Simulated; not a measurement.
Level of theory: DFT r2SCAN, scalar-relativistic, plane waves, PAW.

Plane waves to 500 eV, a k mesh through Γ of 4×2×6 on the computed 16-atom cell and Gaussian smearing (0.02 eV); no spin polarisation.

Structure with the computed forces (eV/Å) in the last three columns:

```xyz
16
Lattice="7.6357 0.0000 -0.0054 0.0000 14.8620 0.0000 -0.6436 0.0000 5.2082" Properties=species:S:1:pos:R:3:forces:R:3 pbc="T T T" pressure_GPa=-2.70
Se    1.1047    0.6901    4.2122    0.3400    1.3260    0.3580
Se    5.5656    8.1211    3.5946   -0.3400    1.3260   -0.3580
Se    5.8874   14.1718    0.9906   -0.3400   -1.3260   -0.3580
Se    1.4265    6.7409    1.6082    0.3400   -1.3260    0.3580
Se    3.0998    2.0903    0.3038   -0.5160   -0.8990   -1.0950
Se    4.2141    9.5213    2.2949    0.5160   -0.8990    1.0950
Se    3.8923   12.7717    4.8990    0.5160    0.8990    1.0950
Se    2.7780    5.3407    2.9079   -0.5160    0.8990   -1.0950
Br    4.5455    2.0845    4.2840   -0.2620    0.0500    0.3020
Br    2.1248    9.5155    3.5229    0.2620    0.0500   -0.3020
Br    2.4466   12.7775    0.9188    0.2620   -0.0500   -0.3020
Br    4.8673    5.3465    1.6799   -0.2620   -0.0500    0.3020
Br    0.0357    2.2143    2.5352    0.3750   -0.5380    0.5080
Br    7.2782    9.6453    0.0635   -0.3750   -0.5380   -0.5080
Br    6.9564   12.6477    2.6676   -0.3750    0.5380   -0.5080
Br   -0.2861    5.2167    5.1393    0.3750    0.5380    0.5080
```

Stress tensor (GPa, compression positive):

```
-2.59  0.00 -1.19
 0.00 -2.61  0.00
-1.19  0.00 -2.91
```

The cell holds molecules, and where no dispersion correction was added their binding is poorly described.

Cost: 1 run of about 5.3 core-minutes, on Intel Xeon Platinum 8175M (Skylake/Cascade Lake) (shared hosts).